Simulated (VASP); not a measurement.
## ScF3 under changes of volume

One of the cells (16.495 Å³/atom); the others are scaled copies at fixed shape and fractional positions:

```
CELL_PARAMETERS angstrom
4.04080 0.00000 0.00000
0.00000 4.04080 0.00000
0.00000 0.00000 4.04080
ATOMIC_POSITIONS crystal
Sc 0.00000 0.00000 0.00000
F 0.00000 0.00000 0.50000
F 0.00000 0.50000 0.00000
F 0.50000 0.00000 0.00000
```

| Item | Value |
| --- | --- |
| Program | VASP 6.6.1 |
| Functional | r2SCAN |
| Potentials or basis | VASP PAW PBE potentials, release 64 (Sc_sv, F) |
| Cutoff | 520 eV |
| k mesh | 6 × 6 × 6 |
| Occupations | gaussian, width 0.02 eV |
| Spin | no spin polarisation |

```csv
volume (Å³/atom),energy over the lowest point (meV/atom),pressure (GPa),gap on the mesh (eV)
15.835,?,?,?
16.165,2.95,2.1,7.08
16.495,0.00,0.1,6.97
16.824,1.09,-1.8,6.86
17.154,5.91,-3.5,6.75
```

Question: What does the run at 15.835 Å³/atom give?

Answer: Energy over the lowest point 10.41 meV/atom; pressure 4.5 GPa; gap on the mesh 7.20 eV.

Worked out: A Birch-Murnaghan fit of order 2 (a polynomial in V^(-2/3)) to the other rows has its minimum at 16.56 Å³/atom with B0 = V·E''(V) = 97 GPa. It gives 10.43 meV/atom at 15.835 Å³/atom, against the run's 10.41, and -dE/dV = 4.8 GPa, against 4.5. A straight line through the other rows of the gap, of slope -5.56 eV per unit of ln V, extrapolates to 7.20 eV, against the run's 7.20.

Energies are extrapolated to zero smearing.

Caveats: the PAW data sets were made with another functional, which shifts forces and pressure a little.

A mesh can miss the band edges.

Cost: 5 timed runs behind this (r2SCAN equation of state; inputs of 4 atoms) took 2.3 to 2.8 min of wall time each (median 2.4 min), on 2 MPI ranks of AMD EPYC 7R43 (Zen 3). Launch command: `mpirun -np 2 vasp_std > vasp.out`. The hosts were shared with other jobs.
